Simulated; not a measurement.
Donors, acceptors and traps in ZnO (P6_3mc)

Plane-wave DFT, PBE, scalar-relativistic PAW potentials, cutoff 420 eV, no spin-orbit coupling; collinear spin where a cell may carry moments. Host ZnO (P6_3mc), Kohn–Sham gap 0.74 eV. Supercells of the given numbers of host atoms, atoms relaxed at the host's cell, one site and start each; cells this small leave errors of tenths of an eV. Charged cells carry image-charge and alignment terms; levels count from the valence band top.

```csv
defect,host atoms,levels between neighbouring charges (eV)
Ba on a Zn site (b),36,"(+1/0) under the valence top, (0/-1) over the conduction bottom"
Cd on a Zn site (b),36,"(+1/0) under the valence top, (0/-1) over the conduction bottom"
Co on a Zn site (b),36,"(+1/0) 0.63, (0/-1) over the conduction bottom"
Pb on a Zn site (b),36,"(+2/+1) 0.08, (+1/0) 0.49"
Zn vacancy (site b),36,"(0/-1) 0.18, (-1/-2) 0.60"
Cu on a Zn site (b),48,"(+1/0) 0.11, (0/-1) over the conduction bottom"
F on an O site (b),48,"(+1/0) over the conduction bottom, (0/-1) over the conduction bottom"
```

Task: Which charge does each defect take with the Fermi level 0.1 eV inside either band edge, and what does it do to the carriers?

Result: A charge q is lowest where E(q) + qE_F is least, so a level marks the Fermi energy at which two charges cost the same; where a level to a lower charge lies under the one before it, the charge between is skipped.
- Ba on a Zn site (b): 0 near the valence top, 0 near the conduction bottom; neutral across this gap.
- Cd on a Zn site (b): 0 near the valence top, 0 near the conduction bottom; neutral across this gap.
- Co on a Zn site (b): +1 near the valence top, 0 near the conduction bottom; donor with its level within 0.2 eV of the conduction band or above it.
- Pb on a Zn site (b): +1 near the valence top, 0 near the conduction bottom; deep donor (the potential alignment is flagged as doubtful, which leaves tenths of an eV).
- Zn vacancy (site b): 0 near the valence top, -2 near the conduction bottom; multiple acceptor, with at least one deep level in the gap and its lowest level within 0.2 eV of the valence band or below it (partly filled band).
- Cu on a Zn site (b): +1 near the valence top, 0 near the conduction bottom; deep donor.
- F on an O site (b): +1 near the valence top, +1 near the conduction bottom; donor with its level within 0.2 eV of the conduction band or above it (partly filled band).

Where marked, a charge state leaves a partly filled band, of the host or of a defect level that is degenerate or spread by the small cell, so the level is doubtful. Only the charges computed compete, so others of either sign may be missing and a defect may be amphoteric. A level outside the gap means that the carrier costs less in a host band than on the defect. Shallow levels can't be resolved in cells this small, and a functional that widens the gap moves the band edges away from deep levels, so a level near an edge here may be deep in the real crystal. Semilocal functionals also spread out holes that halides and oxides trap on one or two anions, so an impurity found neutral here can still trap a hole.

Spin-orbit coupling, left out, matters for the members with heavy elements.

Cost: about 210 core-minutes for the runs cited, on AMD EPYC 9R45 (Zen 5), Arm Neoverse V2, Intel Xeon 6975P-C (Granite Rapids) and other processors (shared hosts).